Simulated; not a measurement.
A run of the program is set up as follows.

input.yaml

```yaml
crystal:
  lattice:
    - [4.0696897567, 0.0, 0.0]
    - [0.0, 4.0696897567, 0.0]
    - [0.0, 0.0, 4.0696897567]
  atoms:
    - { symbol: Nb, position: [0.0, 0.0, 0.0] }
    - { symbol: Sr, position: [0.5, 0.5, 0.5] }
    - { symbol: O, position: [0.5, 0.0, 0.0] }
    - { symbol: O, position: [0.0, 0.0, 0.5] }
    - { symbol: O, position: [0.0, 0.5, 0.0] }
hamiltonian:
  xc: pbesol
  pseudopotentials: { kind: paw }
  hubbard: { sites: [{ species: Nb, l: d, u_eff: 1.0 }] }
kpoints:
  mp_grid: { grid: [7, 7, 7] }
scf:
  occupations: { method: fermi_dirac, width: 0.05 }
  n_extra_bands: 12
output:
  forces: true
  stress: true
  eigenvalues: true
  dos: { projected: true, de: 0.05, nscf_kmesh: { grid: [11, 11, 11] } }
  write_density: true
  write_potential: true
  elf: true
  volumetric_format: npy
```

Potentials or basis: built-in PAW.

Command:

```sh
$ dft run input.yaml --threads 2 --pin off --max-ram 5632MiB --backend cpu --events-out ev --progress --plain --runs-dir out
```

Question: Estimate the band gap on the k mesh.

Answer: None (metal or under the smearing width).

Question: Estimate the pressure.

Answer: -6.5 GPa.

States per cell in windows of 1 eV (zero at the Fermi level; states under -8 eV left out):
```tsv
from (eV)	total	O 2p	Nb 4d	Sr 5s	O 2s	Nb 5s	Nb 4p
-8.0	3.40	2.30	0.85	0.06	0.02	0.12	0.01
-7.0	4.50	3.34	0.89	0.05	0.03	0.04	0.03
-6.0	3.70	3.14	0.33	0.03	0.03	0.02	0.04
-5.0	5.18	4.83	0.13	0.02	0.03	0.01	0.03
-4.0	1.22	1.19	0.00	0.00	0.00	0.00	0.00
-3.0	0.00	0.00	0.00	0.00	0.00	0.00	0.00
-2.0	0.00	0.00	0.00	0.00	0.00	0.00	0.00
-1.0	0.84	0.07	0.73	0.00	0.00	0.00	0.00
0.0	1.61	0.29	1.21	0.02	0.00	0.00	0.00
1.0	3.03	0.68	1.97	0.10	0.01	0.01	0.00
2.0	1.27	0.16	0.38	0.14	0.06	0.02	0.00
3.0	4.15	0.24	0.82	0.35	0.29	0.25	0.00
4.0	4.26	0.28	0.59	0.14	0.13	0.13	0.00
5.0	4.34	0.29	0.48	0.23	0.08	0.02	0.00
6.0	1.82	0.29	0.47	0.44	0.05	0.02	0.00
7.0	1.23	0.25	0.39	0.06	0.02	0.06	0.00
```

Caveat: the pressure holds a Pulay correction of +0.5 GPa for the finite cutoff; an odd number of electrons without spin polarisation forces a metal; a magnetic or distorted state may lie lower; U without spin polarisation on a metal has little footing; the PAW data sets come from PBE, with cores solved anew for the run's functional, which leaves a small shift of forces and pressure.

The run behind this (5 atoms in its input) took 11 s of wall time on 2 threads of Intel Xeon at 2.5 GHz (Skylake/Cascade Lake), with a peak memory of 0.44 GiB. The host was shared, and the program was a development build.
